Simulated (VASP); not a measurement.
The system is Li2Se.

```
CELL_PARAMETERS angstrom
0.00000 3.00250 3.00250
3.00250 0.00000 3.00250
3.00250 3.00250 0.00000
ATOMIC_POSITIONS crystal
Se 0.00000 0.00000 0.00000
Li 0.75000 0.75000 0.75000
Li 0.25000 0.25000 0.25000
```

* Program: VASP 6.6.1
* Task: relaxation of cell and atoms
* Functional: PBEsol
* Dispersion: D3
* Potentials or basis: VASP PAW PBE potentials, release 64 (Se, Li_sv)
* Cutoff: 600 eV
* k mesh: 8 × 8 × 8
* Occupations: fermi-dirac, width 0.05 eV
* Spin: no spin polarisation

At the start: pressure -2.6 GPa; volume 18.05 Å³/atom.

**Question.** How do energy, volume and symmetry change on relaxing?

**Answer.** Over 4 steps the energy falls by 11.9 meV/atom and the volume is 16.68 Å³/atom (-7.6 %); space group Fm-3m (No. 225, to 0.05 Å).

The path:
```csv
step,energy change (eV),largest force (eV/Å),pressure (GPa),volume (Å³)
1,0.0000,0.0000,-2.62,54.14
2,-0.0282,0.0000,-1.29,51.86
3,-0.0357,0.0000,-0.10,50.18
4,-0.0357,0.0000,0.00,50.05
```

Final structure:
```yaml
crystal:
  lattice:
    - [0.00000, 2.92494, 2.92494]
    - [2.92494, 0.00000, 2.92494]
    - [2.92494, 2.92494, 0.00000]
  atoms:
    - { symbol: Se, position: [0.00000, 0.00000, 0.00000] }
    - { symbol: Li, position: [0.75000, 0.75000, 0.75000] }
    - { symbol: Li, position: [0.25000, 0.25000, 0.25000] }
```

Caveat: the cutoff is under 1.25 times the usual one of these potentials, so pressure, stress and relaxed cells hold a basis-set (Pulay) error; the PAW data sets were made with another functional, which shifts forces and pressure a little.

Timing: the PBEsol+D3 cell relaxation behind this (3 atoms in its input) took 44 s on one MPI rank of Intel Xeon 6975P-C (Granite Rapids). The command was `mpirun -np 1 vasp_std > vasp.out`. The host was shared with other jobs.
